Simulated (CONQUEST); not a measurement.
A run of CONQUEST 1.3:

The input Conquest_input:

```
IO.Title TaS2
IO.Coordinates coords.dat
IO.FractionalAtomicCoords T
IO.Iprint 2
IO.Iprint_init 1
General.NumberOfSpecies 2
General.PseudopotentialType hamann
AtomMove.TypeOfRun static
AtomMove.FullStress T
Grid.GridCutoff 120
DM.SolutionMethod diagon
Diag.MPMesh T
Diag.GammaCentred T
Diag.MPMeshX 8
Diag.MPMeshY 5
Diag.MPMeshZ 5
Diag.kT 0.00183747
minE.SCTolerance 1e-6
SC.MaxIters 100
IO.AtomChargeOutput T
%block ChemicalSpeciesLabel
1 180.950 Ta
2 32.070 S
%endblock
```

File coords.dat:

```
    6.3305825175     0.0000000000     0.0000000000
    0.0000000000    10.9648905611     0.0000000000
    0.0000000000     0.0000000000    11.0737950903
6
  0.4982490000   0.5020610000   0.9978810000 1 T T T
  0.9982490000   0.0020610000   0.9978810000 1 T T T
  0.4991770000   0.8330120000   0.2514640000 2 T T T
  0.9991770000   0.3330120000   0.2514640000 2 T T T
  0.0021670000   0.6623290000   0.7541850000 2 T T T
  0.5021670000   0.1623290000   0.7541850000 2 T T T
```

Potentials or basis: PseudoDojo NC PBE, SZ, grid cutoff 120 Ha.

Command:

```bash
$ Conquest
```

Hardware: 1 thread of Intel(R) Xeon(R) Platinum 8259CL CPU @ 2.50GHz (Skylake/Cascade Lake), on a shared host.

Q: How long does it take, and how much memory?

A: It took 30 s on 1 thread of Intel(R) Xeon(R) Platinum 8259CL CPU @ 2.50GHz (Skylake/Cascade Lake) (shared host), peak memory 0.39 GiB. Counts: scf iterations 8, k points 101, basis 36.
